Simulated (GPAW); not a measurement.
The system is HfPbO3.

```xyz
5
Lattice="4.1555 0.0000 0.0000 0.0000 4.1555 0.0000 0.0000 0.0000 4.1555" Properties=species:S:1:pos:R:3 pbc="T T T"
Pb    0.0000    0.0000    0.0000
Hf    2.0777    2.0777    2.0777
O     2.0777    2.0777    0.0000
O     2.0777    0.0000    2.0777
O     0.0000    2.0777    2.0777
```

The cell comes from a database or a generator and needn't be the stable form of this composition.

Base run:

```yaml
Program: GPAW 26.7.0
Functional: PBEsol
Potentials_or_basis: PAW data sets generated in the run's folder for this functional
Cutoff: 800 eV
Basis: pw
k_mesh: 7 × 7 × 7
Occupations: fermi-dirac, width 0.05 eV
Spin: no spin polarisation
Hubbard_terms: Hf d U = 3 eV
```

Its results: pressure -0.3 GPa.

The run is repeated on the same cell with these changes: hubbard terms from Hf d U = 3 eV to Hf d U = 8 eV. What comes out?

Pressure 6.7 GPa.

Not every run made on this cell is shown here.

Time and hardware: of two timed runs behind this (PBEsol+U band structure; inputs of 5 atoms), the shorter needed 3.7 min of wall time and the longer 3.8 min, on one thread of Arm Neoverse V2. The hosts were shared with other jobs.
